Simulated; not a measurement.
The system is BaO.

```
Ba O
1.0
     0.00000    2.75000    2.75000
     2.75000    0.00000    2.75000
     2.75000    2.75000    0.00000
Ba O
1 1
Direct
  0.00000 0.00000 0.00000
  0.50000 0.50000 0.50000
```

Base run:

```yaml
Program: an electronic-structure code
Functional: HSE06
Potentials_or_basis: all-electron PAW datasets made for the crystal
Cutoff: 360 eV (chosen from the basis error)
k_mesh: 6 × 6 × 6
Occupations: fermi-dirac, width 0.05 eV
Spin: no spin polarisation
```

Its results: band gap on the k mesh 3.24 eV, direct; pressure 1.3 GPa.

The run is repeated on the same cell with these changes: functional from HSE06 to PBE; cutoff from 360 eV (chosen from the basis error) to 320 eV (chosen from the basis error). What comes out?

Band gap on the k mesh 1.97 eV, direct; pressure 3.0 GPa.

HSE06 gives the wider gap, since exact exchange removes part of the self-interaction.

Caveats: spin-orbit coupling is left out, which moves the levels of the heavy elements.

A k mesh can miss the band edges.

Wall time of the runs with 2 atoms in the input: PBE single point, 3.3 s; HSE06 single point, 1.9 min. They ran on one thread of AMD EPYC 7R43 (Zen 3). This isn't a like-for-like benchmark. The hosts were shared, and the program was a development build.
